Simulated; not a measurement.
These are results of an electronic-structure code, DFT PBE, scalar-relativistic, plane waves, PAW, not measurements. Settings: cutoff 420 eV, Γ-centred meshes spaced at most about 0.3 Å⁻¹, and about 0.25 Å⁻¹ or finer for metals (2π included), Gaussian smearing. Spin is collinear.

All energies are static (0 K, no zero-point motion).

Two relaxed structures of AlFe:

A. (parallel moments up to 2.0 μB)

```
CELL_PARAMETERS angstrom
-2.08291 2.08291 2.91111
2.08291 -2.08291 2.91111
2.08291 2.08291 -2.91111
ATOMIC_POSITIONS crystal
Al 0.50000 0.50000 0.00000
Al 0.25000 0.75000 0.50000
Fe 0.00000 0.00000 0.00000
Fe 0.75000 0.25000 0.50000
```

B. (parallel moments up to 2.1 μB)

```
CELL_PARAMETERS angstrom
2.70538 0.00000 0.00000
-1.35269 2.34293 0.00000
0.00000 0.00000 4.06093
ATOMIC_POSITIONS crystal
Al 0.66667 0.33333 0.00000
Fe 0.00000 0.00000 0.50000
```

Question: Which would you expect to be lower, and how large is the difference?

Answer: They are level within the accuracy (5 meV/atom apart, with B the lower in these runs). A has Al and Fe ordered on bcc sites, space group I4_1/amd (No. 141), 12.6 Å³/atom and no gap on its mesh; B has Al and Fe ordered on hcp sites, space group P-6m2 (No. 187), 12.9 Å³/atom and no gap. Counting all near atoms (those within 1.25 times the shortest distance at each site; a plus sign parts nearer from farther groups), A has Al 8+6, Fe 8+6 and B has Al 12, Fe 12. In A, around Al lie 4 Al at 2.54 Å, 4 Fe at 2.54 Å and 6 Fe at 2.91–2.95 Å; Fe is surrounded by 4 Al at 2.54 Å, 4 Fe at 2.54 Å and 6 Al at 2.91–2.95 Å. In B, Al is surrounded by 6 Fe at 2.56 Å and 6 Al at 2.71 Å; Fe is surrounded by 6 Al at 2.56 Å and 6 Fe at 2.71 Å. Both come from invented guesses. The lowest form computed isn't among them: it has the caesium chloride type, space group Pm-3m (No. 221), 11.9 Å³/atom, is reached from a cell as deposited in COD and lies 119 meV/atom below the best shown.

The k mesh leaves some 4 meV/atom of noise in the energy of each metallic cell. Another magnetic order may lie lower. Cells relaxed within their symmetry can be saddle points. Some candidate types were left out of the draw beforehand, so a known form may be missing.
